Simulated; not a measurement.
**Magnetic orders of Be₅Fe**

Method: DFT PBE, scalar-relativistic, plane waves, PAW.

```
Be Fe
1.0
     0.00000    2.91931    2.91931
     2.91931    0.00000    2.91931
     2.91931    2.91931    0.00000
Be Fe
5 1
Direct
  0.87576 0.87576 0.87576
  0.87576 0.87576 0.37273
  0.87576 0.37273 0.87576
  0.37273 0.87576 0.87576
  0.50000 0.50000 0.50000
  0.25000 0.25000 0.25000
```

| Item | Value |
| --- | --- |
| plane-wave cutoff | 420 eV |
| Γ-centred k-mesh | 10×10×10 |
| occupation rule | Gaussian smearing, 0.1 eV |
| list of starting moments (μB, in atom order) | 0 0 0 0 0 4 |
| check for lower electronic states after the SCF | off |

All runs keep this geometry, which isn't relaxed for the lowest state (largest force there 0.050 eV/Å, pressure -0.9 GPa; forces reach 0.17 eV/Å in another state) and needn't be a stable compound; relaxing each order can shift differences of a few meV. The large starts are 0 0 0 0 0 5 μB. The small starts are 0 0 0 0 0 0.5 μB. Site moments are spin moments in atom-centred spheres that scale with the neighbour distance. The states are those that the runs reached from these starts; a lower one can exist. No antiferromagnetic start is among these.

Starts tried: no spin; ferromagnetic; large parallel starting moments; small parallel starting moments. Which state comes out lowest, and what are the moments?

The lowest state is ferromagnetic, reached from every spin-polarised start, with site moments (μB) Fe +1.35.

```tsv
start	ends	energy above lowest (meV/atom)	site moments (μB)	gap on mesh (eV)	P (GPa)
no spin	non-magnetic	16.4	none over 0.05	metal	-2.6
ferromagnetic	ferromagnetic	0.00	Fe +1.35	metal	-0.9
large parallel starting moments	ferromagnetic	0.00	Fe +1.35	metal	-0.9
small parallel starting moments	ferromagnetic	0.00	Fe +1.35	metal	-0.9
```

Cost: 4 runs of about 0.96 core-minutes in all, on Arm Neoverse V2 (shared hosts).